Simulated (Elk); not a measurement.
## GaN: equation of state with PBE

GaN:

```
Ga N
1.0
     0.00000    2.25350    2.25350
     2.25350    0.00000    2.25350
     2.25350    2.25350    0.00000
Ga N
1 1
Direct
  0.00000 0.00000 0.00000
  0.25000 0.25000 0.25000
```

The cell is a database's computed one.

```yaml
Program: Elk 11.2.3 (patched build)
Task: equation of state
Functional: PBE
Potentials_or_basis: APW+lo converged
rgkmax: 10
k_mesh: 10 × 10 × 10
Occupations: fermi-dirac, width 0.05 eV
Spin: no spin polarisation
Muffin-tin_radii: Ga 1.96, N 1.47 bohr
gmaxvr: 20
lmaxapw: 10
lmaxo: 8
nrmtscf: 1.5
nxlo: 2
lorbcnd: yes
nempty: 8
epspot: 1e-06
epsengy: 1e-05
maxscl: 120
tforce: yes
```

| Item | Value |
| --- | --- |
| Equilibrium volume | 11.76 Å³/atom |
| Bulk modulus | 172 GPa |
| Pressure derivative of the bulk modulus | 4.4 |

Energy against volume, from the lowest point:
```
volume (Å³/atom)  energy (meV/atom)
          10.757              54.02
          10.986              30.89
          11.215              14.63
          11.444               4.54
          11.673               0.00
          11.902               0.46
          12.131               5.41
```

All runs of the series together: 18 min on 4 threads of Arm Neoverse V2, on a shared host.
